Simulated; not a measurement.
Runs of the program on BaAs2Rh2. It takes space group I4/mmm (No. 139, tetragonal). The conventional cell has a = 4.061 Å, b = 4.061 Å, c = 13.060 Å, α = 90.00°, β = 90.00°, γ = 90.00°. Around Ba (site symmetry 4/mmm) lie 8 As at 3.44 Å and 8 Rh at 3.85 Å. Rh (site symmetry -4m2) is surrounded by 4 As at 2.45 Å. As (site symmetry 4mm) has 4 Rh at 2.45 Å as nearest neighbours. The cell is a database's computed one.

```tsv
task	level	spin	cell	k mesh	points for each segment of the path	gap on the mesh (eV)	pressure (GPa)	relaxed volume (Å³/atom)	largest force (eV/Å)
relaxation of cell and atoms	LDA	off	relaxed	9 × 9 × 9	-	-	0.0	(a)	-
band structure	PBEsol	off	as given	9 × 9 × 9	14	none	-3.2	-	0.03
band structure	PBEsol	SOC, no magnetisation	as given	7 × 7 × 7	14	none	-3.2	-	0.02
relaxation of cell and atoms	RPBE	off	relaxed	9 × 9 × 9	-	-	0.0	22.31	-
band structure	LDA	SOC, no magnetisation	as given	7 × 7 × 7	14	none	-5.8	-	0.22
band structure	LDA	off	as given	9 × 9 × 9	14	none	-5.8	-	(c)
band structure	RPBE	off	as given	9 × 9 × 9	14	none	(b)	-	0.50
relaxation of cell and atoms	PBEsol	off	relaxed	9 × 9 × 9	-	-	0.0	20.65	-
```

Alike in all rows: potentials or basis built-in PAW; cutoff (eV) 420; smearing fermi-dirac 0.05 eV.

Question: Fill in the values left out.

Answer: (a) 20.14; (b) 3.9; (c) 0.20.

Caveats: the PAW data sets come from PBE, with cores solved anew for the run's functional, which leaves a small shift of forces and pressure; the plane-wave basis is chosen anew once the cell has moved, so the energies of steps on either side of that aren't comparable (some runs); spin-orbit coupling is left out, which moves the levels of the heavy elements (some runs).

A k mesh can miss the band edges, and rows without SOC leave out spin-orbit coupling on As, Ba, Rh.

A gap of «none» marks a metal or a gap under the smearing width.

Runs at the PBE level aren't shown here.

Cost: 8 timed runs behind this (inputs of 5 atoms) took 21 s to 3.6 min of wall time each (median 47 s), on 2 threads of Intel Xeon Platinum 8259CL (Skylake/Cascade Lake). For example: LDA band structure, 21 s; PBEsol band structure, 23 s; PBEsol cell relaxation, 44 s; RPBE cell relaxation, 51 s; LDA band structure with spin-orbit coupling, 3.3 min; PBEsol band structure with spin-orbit coupling, 3.6 min. This isn't a like-for-like benchmark. The hosts were shared, so the times are rough. The program was a development build.
